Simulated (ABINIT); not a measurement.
# CoPd (R-3m) in ABINIT: equation of state

Aim: energy against volume of CoPd in PBE, for its equilibrium volume and stiffness.

Program: ABINIT 10.8.3 (patched build). These are calculated values, not measurements. Logs are shortened: lines on timing, memory, paths and dates and some standing lists are left out, and cuts for length are marked. The log counts tension as positive stress, the text compression.

## Step 1: Starting point

The structure is trigonal, space group R-3m (No. 166). Conventional cell: a = 2.692 Å, b = 2.692 Å, c = 12.882 Å, α = 90.00°, β = 90.00°, γ = 120.00°. Around Pd (site symmetry -3m) lie 6 Co at 2.65 Å and 6 Pd at 2.69 Å. Co (site symmetry -3m) is surrounded by 6 Pd at 2.65 Å and 6 Co at 2.69 Å.

The cell comes from a database or a generator and needn't be the stable form of this composition.

## Step 2: Equation of state, PBE, collinear spin, ferromagnetic start

The input, run.abi:

```
ndtset 7
scalecart1 3*0.9795861087
scalecart2 3*0.9864848297
scalecart3 3*0.9932883884
scalecart4 3*1.0000000000
scalecart5 3*1.0066227096
scalecart6 3*1.0131594038
scalecart7 3*1.0196128224

pp_dirpath "./"
pseudos "Pd.GGA_PBE-JTH.xml, Co.GGA_PBE-JTH.xml"

acell 3*1.0 Angstrom
rprim
     1.3459330638     0.7770748167     4.2939193827
    -1.3459330638     0.7770748167     4.2939193827
     0.0000000000    -1.5541496334     4.2939193827
ntypat 2
znucl 46 27
natom 2
typat 1 2
xred
     0.5000000000     0.5000000000     0.5000000000
     0.0000000000     0.0000000000     0.0000000000

ecut 26.0
pawecutdg 48.0
pawxcdev 0

kptopt 1
ngkpt 11 11 11
nshiftk 1
shiftk 0.0 0.0 0.0

ixc 11

nband 22
occopt 3
tsmear 0.05 eV

nsppol 2
spinat
     0.0000000000     0.0000000000     0.0000000000
     0.0000000000     0.0000000000     2.0000000000

nstep 100
tolvrs 1.0e-9

iomode 3
prtwf 0
prtden 0
prteig 0
prtebands 0
enunit 1
```

Potentials or basis: JTH PAW PBE v2.0.

Started as:

```
> mpirun --bind-to none -np 4 abinit run.abi > log 2>&1
```

run.abo:

```text
.Version 10.8.3 of ABINIT
 DATASET    1 : space group R-3 m (#166); Bravais hR (rhombohedral)
================================================================================
 Values of the parameters that define the memory need for DATASET  1.
     intxc =       0    ionmov =       0      iscf =      17    lmnmax =      18
     lnmax =       6     mgfft =      40  mpssoang =       3    mqgrid =    3001
     natom =       2  nloc_mem =       2    nspden =       2   nspinor =       1
    nsppol =       2      nsym =      12    n1xccc =       1    ntypat =       2
    occopt =       3   xclevel =       2
       mpw =        1092          nfft =       64000          nkpt =         146
Pmy_natom=         1
 PAW method is used; the additional fine FFT grid is defined by:
   mgfftf=        54    nfftf =    157464
================================================================================
================================================================================
[... 77 lines left out ...]
================================================================================
 Values of the parameters that define the memory need for DATASET  7.
     intxc =       0    ionmov =       0      iscf =      17    lmnmax =      18
     lnmax =       6     mgfft =      45  mpssoang =       3    mqgrid =    3001
     natom =       2  nloc_mem =       2    nspden =       2   nspinor =       1
    nsppol =       2      nsym =      12    n1xccc =       1    ntypat =       2
    occopt =       3   xclevel =       2
       mpw =        1237          nfft =       91125          nkpt =         146
Pmy_natom=         1
 PAW method is used; the additional fine FFT grid is defined by:
   mgfftf=        60    nfftf =    216000
================================================================================
================================================================================

--------------------------------------------------------------------------------
------------- Echo of variables that govern the present computation ------------
--------------------------------------------------------------------------------
 -outvars: echo values of preprocessed input variables --------
            acell      1.8897261259E+00  1.8897261259E+00  1.8897261259E+00 Bohr
              amu      1.06420000E+02  5.89332000E+01
             ecut      2.60000000E+01 Hartree
           enunit           1
                       outvar_i_n : Printing only first  50 k-points.
              ixc          11
           jdtset        1    2    3    4    5    6    7
                       outvar_i_n : Printing only first  50 k-points.
         kptrlatt       11    0    0      0   11    0      0    0   11
          kptrlen1     5.48135119E+01
          kptrlen2     5.51995352E+01
          kptrlen3     5.55802337E+01
          kptrlen4     5.59557872E+01
          kptrlen5     5.63263662E+01
          kptrlen6     5.66921320E+01
[... 1245 lines left out ...]
 ETOT 54  -275.20373775960     4.547E-13 8.299E-05 6.035E-07 1.276E-05 7.959E-02
 ETOT 55  -275.20373775981    -2.078E-10 6.045E-05 8.360E-08 5.555E-06 7.958E-02
 ETOT 56  -275.20373775983    -2.240E-11 6.796E-05 6.016E-08 1.487E-05 7.960E-02
 ETOT 57  -275.20373775992    -9.447E-11 4.943E-05 1.286E-08 2.857E-05 7.963E-02
 ETOT 58  -275.20373775996    -3.621E-11 5.521E-05 3.512E-09 1.296E-05 7.964E-02
 ETOT 59  -275.20373775997    -9.436E-12 4.013E-05 1.585E-09 8.402E-06 7.965E-02
 ETOT 60  -275.20373775997    -4.206E-12 4.460E-05 1.014E-08 1.974E-06 7.965E-02
 ETOT 61  -275.20373775997    -1.705E-13 3.240E-05 1.345E-09 1.591E-06 7.965E-02
 ETOT 62  -275.20373775998    -1.080E-12 3.587E-05 2.638E-10 4.506E-07 7.965E-02
[... 167 lines left out ...]
 getcut: wavevector=  0.0000  0.0000  0.0000  ngfft=  60  60  60
         ecut(hartree)=     48.000   => boxcut(ratio)=   2.20065

 getcut : COMMENT -
  Note that boxcut > 2.2 ; recall that boxcut=Gcut(box)/Gcut(sphere) = 2
  is sufficient for exact treatment of convolution.
  Such a large boxcut is a waste : you could raise ecut
  e.g. ecut=   58.114188 Hartrees makes boxcut=2

--------------------------------------------------------------------------------

================================================================================

--- !BeginCycle
iteration_state: {dtset: 6, }
solver: {iscf: 17, nstep: 100, nline: 4, wfoptalg: 10, }
tolerances: {tolvrs: 1.00E-09, }
...
[... 384 lines left out ...]
-Cartesian components of stress tensor (GPa)         [Pressure= -1.0110E+01 GPa]
- sigma(1 1)=  1.05192752E+01  sigma(3 2)=  0.00000000E+00
- sigma(2 2)=  1.05192751E+01  sigma(3 1)=  0.00000000E+00
- sigma(3 3)=  9.29103532E+00  sigma(2 1)=  0.00000000E+00

== END DATASET(S) ==============================================================
================================================================================

 -outvars: echo values of variables after computation  --------
            acell      1.8897261259E+00  1.8897261259E+00  1.8897261259E+00 Bohr
           etotal1    -2.7521953399E+02
           etotal2    -2.7522067799E+02
           etotal3    -2.7522126521E+02
           etotal4    -2.7520445879E+02
           etotal5    -2.7520373776E+02
           etotal6    -2.7522028402E+02
           etotal7    -2.7521921167E+02
            fcart1    -0.0000000000E+00 -0.0000000000E+00 -0.0000000000E+00
                      -0.0000000000E+00 -0.0000000000E+00 -0.0000000000E+00
            fcart2    -0.0000000000E+00 -0.0000000000E+00 -0.0000000000E+00
                      -0.0000000000E+00 -0.0000000000E+00 -0.0000000000E+00
            fcart3    -0.0000000000E+00 -0.0000000000E+00 -0.0000000000E+00
                      -0.0000000000E+00 -0.0000000000E+00 -0.0000000000E+00
            fcart4    -0.0000000000E+00 -0.0000000000E+00 -0.0000000000E+00
                      -0.0000000000E+00 -0.0000000000E+00 -0.0000000000E+00
            fcart5    -0.0000000000E+00 -0.0000000000E+00 -0.0000000000E+00
                      -0.0000000000E+00 -0.0000000000E+00 -0.0000000000E+00
[... 38 lines left out ...]
                       0.0000000000E+00  0.0000000000E+00  0.0000000000E+00
           xangst1     0.0000000000E+00  0.0000000000E+00  6.3093956688E+00
                       0.0000000000E+00  0.0000000000E+00  0.0000000000E+00
           xangst2     0.0000000000E+00  0.0000000000E+00  6.3538294965E+00
                       0.0000000000E+00  0.0000000000E+00  0.0000000000E+00
           xangst3    -3.0924736410E-17  5.3886269181E-17  6.3976503953E+00
                       0.0000000000E+00  0.0000000000E+00  0.0000000000E+00
           xangst4     0.0000000000E+00  0.0000000000E+00  6.4408790740E+00
                       0.0000000000E+00  0.0000000000E+00  0.0000000000E+00
           xangst5     0.0000000000E+00  0.0000000000E+00  6.4835351457E+00
                       0.0000000000E+00  0.0000000000E+00  0.0000000000E+00
           xangst6     0.0000000000E+00  0.0000000000E+00  6.5256372026E+00
                       0.0000000000E+00  0.0000000000E+00  0.0000000000E+00
           xangst7     3.4858359405E-17 -5.8428425770E-17  6.5672028914E+00
                       0.0000000000E+00  0.0000000000E+00  0.0000000000E+00
             xred      5.0000000000E-01  5.0000000000E-01  5.0000000000E-01
                       0.0000000000E+00  0.0000000000E+00  0.0000000000E+00
 Calculation completed.
```

It took 42 min on 4 MPI ranks of Arm Neoverse V2, shared host; peak memory 1.3 GiB.

What came out:

- Equilibrium volume: 12.80 Å³/atom (rough: see the caveat)
- Bulk modulus at fixed shape and positions: 2797 GPa (rough)

Energy against volume, from the lowest point:
| volume (Å³/atom) | energy (meV/atom) |
| --- | --- |
| 12.665 | 23.55 |
| 12.934 | 7.99 |
| 13.203 | 0.00 |
| 13.473 | 228.66 |
| 13.742 | 238.47 |
| 14.012 | 13.35 |
| 14.281 | 27.94 |

Caveat: pressures at fixed basis lie under the slope of the energies; the fit is doubtful: noisy points or a state that changes with volume; the cell was scaled at fixed shape and fractional positions, which overstates the stiffness of a crystal with free parameters, most of all of layers and chains; the atomic spheres overlap.
